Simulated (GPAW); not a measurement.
Set up this calculation in GPAW 26.7.0, as an ASE script.

```
Task                : relaxation of cell and atoms
Functional          : PBEsol
Potentials or basis : PAW data sets generated in the run's folder for this functional
Cutoff              : 800 eV
Basis               : pw
k mesh              : 9 × 9 × 9
Occupations         : fermi-dirac, width 0.05 eV
Spin                : no spin polarisation
Target pressure     : 20 GPa
Maxiter             : 150
Optimizer           : BFGS
Fmax                : 0.02 eV/Å
Max steps           : 60
Target pressure     : 20 GPa
Convergence         : density=1e-05 forces=0.0001
```

The system is PbO2.

```
Pb O
1.0
     0.00000    2.70199    2.70199
     2.70199    0.00000    2.70199
     2.70199    2.70199    0.00000
Pb O
1 2
Direct
  0.00000 0.00000 0.00000
  0.75000 0.75000 0.75000
  0.25000 0.25000 0.25000
```

The cell comes from a database or a generator and needn't be the stable form of this composition.

One way to write it, as run:

run.py

```python
from ase import Atoms
from ase.filters import FrechetCellFilter
from ase.io import write
from ase.optimize import BFGS
from ase.units import GPa
from gpaw import GPAW, PW, setup_paths

setup_paths.insert(0, '.')

atoms = Atoms(['Pb', 'O', 'O'],
              cell=[[0.0, 2.701992, 2.701992],
                    [2.701992, 0.0, 2.701992],
                    [2.701992, 2.701992, 0.0]],
              scaled_positions=[[0.0, 0.0, 0.0],
                                [0.75, 0.75, 0.75],
                                [0.25, 0.25, 0.25]],
              pbc=True)

calc = GPAW(mode=PW(800),
            xc='PBEsol',
            kpts={'size': (9, 9, 9), 'gamma': True},
            occupations={'name': 'fermi-dirac', 'width': 0.05},
            nbands=24,
            convergence={'density': 1e-05, 'forces': 0.0001},
            maxiter=150,
            txt='gpaw.txt')
atoms.calc = calc
opt = BFGS(FrechetCellFilter(atoms, scalar_pressure=20 * GPa), trajectory='relax.traj', logfile='-')
done = opt.run(fmax=0.02, steps=60)
calc.write('gs.gpw')
write('result.traj', atoms)
print('Converged:', done)
print('Cell:', atoms.cell.cellpar().round(4))
print('Volume:', round(atoms.get_volume(), 4))
print(atoms.get_scaled_positions().round(5))
```

Potentials or basis: PAW data sets generated in the run's folder for this functional, pw.

Launch:

```console
$ gpaw-setup -f PBEsol O Pb
$ OMP_NUM_THREADS=1 python run.py
```

It gave:

- Relaxed volume: 11.29 Å³/atom
- Relaxed cell: a = 3.632 Å, b = 3.632 Å, c = 3.632 Å, α = 60.00°, β = 60.00°, γ = 60.00°
- Space group after relaxing (to 0.05 Å): Fm-3m (No. 225)
- Energy change on relaxing (the enthalpy is what falls): +53.4 meV/atom
- Ionic steps: 5
- Pressure after relaxing: 20.0 GPa
- Band gap on the k mesh: none (metal or under the smearing width)

Caveat: the real-space grid changes only in steps as the cell moves.

Run time: 110 s on 1 thread of Arm Neoverse V2, with other jobs on the host, peak memory 0.29 GiB.
